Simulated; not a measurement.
## LaNi4B

The computed numbers are results of PBE, scalar-relativistic (collinear spin) in a plane-wave PAW code at 420 eV, Γ-centred 6×6×4 mesh, 0.05 eV Gaussian smearing. The datasets are the program's generated set soft_2.

```
CELL_PARAMETERS angstrom
5.10663 0.00000 0.00000
-2.55331 4.42247 0.00000
0.00000 0.00000 7.01468
ATOMIC_POSITIONS crystal
La 0.00000 0.00000 0.50000
La 0.00000 0.00000 0.00000
Ni 0.50000 0.00000 0.29512
Ni 0.50000 0.50000 0.29512
Ni 0.00000 0.50000 0.29512
Ni 0.00000 0.50000 0.70488
Ni 0.50000 0.50000 0.70488
Ni 0.50000 0.00000 0.70488
Ni 0.33333 0.66667 0.00000
Ni 0.66667 0.33333 0.00000
B 0.33333 0.66667 0.50000
B 0.66667 0.33333 0.50000
```

The chain of runs began from a cell as deposited in COD, expanded in volume. The relaxed cell keeps the space group but stands far from the database's in volume, proportions or bond lengths, so the results may not describe the measured structure. The database's entry of this formula in the relaxed cell's space group, P6/mmm, has axes of 5.232 × 5.232 × 7.036 Å and 13.90 Å³/atom (2005), the relaxed one 5.107 × 5.107 × 7.015 Å and 13.20.

Magnetic state: non-magnetic, site spin moments none.

The cell above was scaled in volume, and shape and atoms were relaxed at each volume within its symmetry. Energies are counted from the cell above.

```tsv
V (Å³/atom)	ΔE (meV/atom)	P from the stress (GPa)
12.475	19.72	9.18
12.674	10.13	6.39
12.938	2.46	3.03
13.202	0.00	0.03
13.466	2.20	-2.64
13.730	8.56	-5.01
14.126	24.90	-8.09
14.522	48.20	-10.66
```

Question: Do the energies and the pressures agree? Compare −ΔE/ΔV between neighbouring points (1 meV/Å³ = 0.1602 GPa) with the mean of their pressures.

Answer: 
```
interval (Å³/atom)  −ΔE/ΔV (GPa)  mean P (GPa)
    12.48 to 12.67           7.8           7.8
    12.67 to 12.94           4.7           4.7
    12.94 to 13.20           1.5           1.5
    13.20 to 13.47          -1.3          -1.3
    13.47 to 13.73          -3.9          -3.8
    13.73 to 14.13          -6.6          -6.6
    14.13 to 14.52          -9.4          -9.4
```
They differ by 0.06 GPa at most.

Question: What do the two routes give for V0, B0 and B0′?

Answer: A third-order Birch–Murnaghan fit of the energies: V0 = 13.20 Å³/atom, B0 = 141 GPa, B0′ = 4.8. A polynomial of P in ln V, with B = −dP/d ln V at P = 0: V0 = 13.20 Å³/atom, B0 = 141 GPa, B0′ = 4.8.

B0·V0 = 141.1 GPa × 13.20 Å³ = 11.63 eV/atom sets the scale: near the minimum ΔE ≈ ½ B0 V0 x², with x = V/V0 − 1, and a pressure of 1.4 GPa squeezes the volume by about 1 %. At the ends of the curve: x = −5.5 % predicts 17.7 meV/atom and the run gives 19.7; x = +10.0 % predicts 58.0 meV/atom and the run gives 48.2. Compression costs more and expansion less than the parabola says, since the crystal stiffens as it shrinks; B0′ measures that.

Scalar-relativistic only: spin–orbit splittings of the heavy atoms' levels are missing. The run is a metal.

Time and hardware: 8 of the runs behind this (inputs of 12 atoms) needed 45 to 61 s of wall time each (median 53 s), on 4 threads of Intel Xeon 6975P-C (Granite Rapids). Launch command: `dft run input.yaml --threads 4 --pin off --max-ram 8192MiB --backend cpu --events-out ev --progress --plain --runs-dir out`. The hosts were shared, so the times are rough. The program was a development build.
